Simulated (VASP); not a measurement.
Crystal: CaH12Cl2O6.

```xyz
21
Lattice="7.8841 0.0000 0.0000 -3.9420 6.8278 0.0000 0.0000 0.0000 4.0303" Properties=species:S:1:pos:R:3 pbc="T T T"
Ca    0.0000    0.0000    0.0000
H    -2.1209    5.2279    2.0932
H     0.4750    2.3771    2.0932
H     1.6459    6.0506    2.0932
H     1.8211    1.5999    1.9370
H     4.4170    4.4507    1.9370
H     5.5880    0.7772    1.9370
H    -0.9298    2.9779    0.4015
H     1.8280    4.5336    0.4015
H    -0.8982    6.1441    0.4015
H     3.0439    0.6837    3.6288
H     5.7700    2.2942    3.6288
H     3.0122    3.8499    3.6288
Cl    3.9420    2.2759    2.4206
Cl    0.0000    4.5519    1.6097
O     0.8463    1.4659    2.0151
O    -3.0957    5.3619    2.0151
O     6.1914    0.0000    2.0151
O     2.7141    4.7010    0.0000
O    -1.2279    2.1268    0.0000
O     2.4558    0.0000    0.0000
```

The cell comes from a database or a generator and needn't be the stable form of this composition.

Base run:

* Program: VASP 6.6.1
* Functional: revPBE
* Potentials or basis: VASP PAW PBE potentials, release 64 (Ca_sv, H, Cl, O)
* Cutoff: 520 eV
* k mesh: 3 × 3 × 5
* Occupations: fermi-dirac, width 0.02 eV
* Spin: no spin polarisation

Its results: band gap on the k mesh 5.23 eV, direct; pressure 1.4 GPa; largest force 0.171 eV/Å.

Problem. The run is repeated on the same cell with these changes: functional from revPBE to r2SCAN; further incar settings from LREAL = Auto; ALGO = Fast; EDIFF = 1e-08; NBANDS = 52 to LREAL = Auto; ALGO = Normal; EDIFF = 1e-08; NBANDS = 52. What comes out?

Solution. Band gap on the k mesh 5.53 eV, direct; pressure -2.6 GPa; largest force 0.456 eV/Å.

Caveats: the PAW data sets were made with another functional, which shifts forces and pressure a little.

Cost: of two timed runs behind this (inputs of 21 atoms), the shorter took 3.7 min of wall time and the longer 5.4 min, on one MPI rank of Intel Xeon 6975P-C (Granite Rapids). Launch command: `mpirun -np 1 vasp_std > vasp.out`. The hosts were shared with other jobs, which can slow a run.
